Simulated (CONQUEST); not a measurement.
Crystal: TaAl3.

```
CELL_PARAMETERS angstrom
3.84120 0.00000 0.00000
0.00000 3.84120 0.00000
0.00000 0.00000 8.54020
ATOMIC_POSITIONS crystal
Ta 0.00000 0.00000 0.50000
Ta 0.50000 0.50000 0.00000
Al 0.00000 0.50000 0.75000
Al 0.50000 0.00000 0.25000
Al 0.00000 0.50000 0.25000
Al 0.50000 0.00000 0.75000
Al 0.00000 0.00000 0.00000
Al 0.50000 0.50000 0.50000
```

| Quantity | Value |
| --- | --- |
| Program | CONQUEST 1.3 |
| Task | single point |
| Functional | PBE |
| Potentials or basis | PseudoDojo NC PBE, DZP, grid cutoff 120 Ha |
| k mesh | 7 × 7 × 3 |
| Occupations | fermi-dirac, width 0.05 eV |
| Spin | no spin polarisation |

On this cell: pressure 2.1 GPa; largest force under 0.003 eV/Å; band gap on the k mesh none (metal or under the smearing width).

The same run follows on a disturbed copy (atoms moved at random, drawn with an rms of 0.05 Å):

```xyz
8
Lattice="3.8412 0.0000 0.0000 0.0000 3.8412 0.0000 0.0000 0.0000 8.5402" Properties=species:S:1:pos:R:3 pbc="T T T"
Ta    1.8896    1.9312    8.4834
Ta    3.8102    0.0106    4.2133
Al    1.9139    0.0178    2.1264
Al    3.8345    1.9384    6.3965
Al    0.0679    1.9095    2.1157
Al    1.9885    3.8301    6.3858
Al    1.9191    1.8867    4.2265
Al    3.8397    3.8073    8.4966
```

Question: What changes?

Answer: The energy (extrapolated to zero smearing) moves by +12.8 meV/atom; pressure 2.5 GPa; largest force 0.770 eV/Å; band gap on the k mesh none (metal or under the smearing width).

Forces on the atoms (eV/Å):
```
Ta   0.533 -0.397  0.389
Ta   0.533 -0.397  0.389
Al   0.243 -0.186 -0.325
Al   0.243 -0.186 -0.325
Al  -0.603  0.165 -0.212
Al  -0.603  0.165 -0.212
Al  -0.165  0.421  0.144
Al  -0.165  0.421  0.144
```

Stress tensor (GPa, compression positive):
```
 2.25 -0.18  0.50
-0.18  2.31  0.15
 0.50  0.15  2.90
```

Caveats: the box holds several primitive cells, so bands are folded and the points are those of the box's own zone; the basis of atomic orbitals isn't converged, which shifts pressures, moduli and gaps.

Cost: of two timed runs behind this (PBE single point), the shorter needed 2.7 min of wall time and the longer 2.9 min, on one thread of Intel Xeon Platinum 8259CL (Skylake/Cascade Lake). Launch command: `Conquest`. The hosts were shared with other jobs.
